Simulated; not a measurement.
LaGe3Rh:

```
CELL_PARAMETERS angstrom
-2.21609 2.21609 5.05065
2.21609 -2.21609 5.05065
2.21609 2.21609 -5.05065
ATOMIC_POSITIONS crystal
La 0.57868 0.57868 0.00000
Rh 0.23888 0.23888 0.00000
Ge 0.00038 0.00038 0.00000
Ge 0.84193 0.34193 0.50000
Ge 0.34193 0.84193 0.50000
```

The cell is a database's computed one.

Base run:

- Program: an electronic-structure code
- Functional: PBE
- Potentials or basis: built-in PAW
- Cutoff: 420 eV (not typed: the program's choice for these potentials)
- k mesh: 7 × 7 × 7
- Occupations: fermi-dirac, width 0.05 eV
- Spin: no spin polarisation

Its results: band gap on the k mesh none (metal or under the smearing width); pressure 2.0 GPa; largest force 0.094 eV/Å.

Problem. The run is repeated on the same cell with these changes: functional from PBE to PBEsol; spin from no spin polarisation to spin-orbit coupling, no magnetisation; potential files from those of the base run to others of the same set. What comes out?

Solution. Band gap on the k mesh none (metal or under the smearing width); pressure -2.5 GPa; largest force 0.059 eV/Å.

Several settings changed at once, so the effect can't be laid on one alone.

Caveats: spin-orbit coupling is left out, which moves the levels of the heavy elements (some runs); the PAW data sets come from PBE, with cores solved anew for the run's functional, which leaves a small shift of forces and pressure (some runs).

Wall times with 5 atoms in the input: PBE band structure, 28 s; PBEsol band structure with spin-orbit coupling, 5.4 min. They ran on 2 threads of Arm Neoverse V2. Launch command: `dft run input.yaml --threads 2 --pin off --max-ram 5632MiB --backend cpu --events-out ev --progress --plain --runs-dir out`. This isn't a like-for-like benchmark. The hosts were shared, and the program was a development build.
